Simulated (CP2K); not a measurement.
BaO2:

```
CELL_PARAMETERS angstrom
4.32590 0.00000 0.00000
0.98506 4.21226 0.00000
-2.65548 -2.10613 2.68814
ATOMIC_POSITIONS crystal
Ba 0.00000 0.00000 0.00000
O 0.60930 0.60930 0.00000
O 0.39070 0.39070 0.00000
```

Program: CP2K 2026.2. Alike in all runs: task single point; level PBE; no spin polarisation; cell as given; k mesh 10 × 10 × 10; smearing fermi-dirac 0.05 eV.

Task: Order these runs on this cell by their band gap on the k mesh, lowest first.
A. potentials or basis GTH_POTENTIALS Ba GTH-PBE-q10, O GTH-PBE-q6; SZV-MOLOPT-SR-GTH basis; ADDED_MOS [2]
B. potentials or basis POTENTIAL_UZH Ba GTH-PBE-q10, O GTH-PBE-q6; TZV2P-MOLOPT-PBE-GTH basis; ADDED_MOS [12]
C. potentials or basis POTENTIAL_UZH Ba GTH-PBE-q10, O GTH-PBE-q6; ccGRB-D basis; ADDED_MOS [12]

Result: A (1.89 eV), B (2.19 eV), C (3.22 eV).

Caveats: spin-orbit coupling is left out, which moves the levels of the heavy elements; the basis of atomic orbitals isn't converged, which shifts pressures, moduli and gaps; a minimal basis gives rough bond lengths, pressures and levels (some runs); forces of over 1 eV/Å show positions far from the minimum, so gaps and moduli don't describe the material at rest (some runs).

A k mesh can miss the band edges.

Timing: 3 timed runs behind this (PBE single point; inputs of 3 atoms) took 26 s to 5 min of wall time each, on one thread of Arm Neoverse V1. Launch command: `OMP_NUM_THREADS=1 cp2k.psmp -i bao2_scf.inp -o bao2_scf.out`. The hosts were shared, so the times are rough.
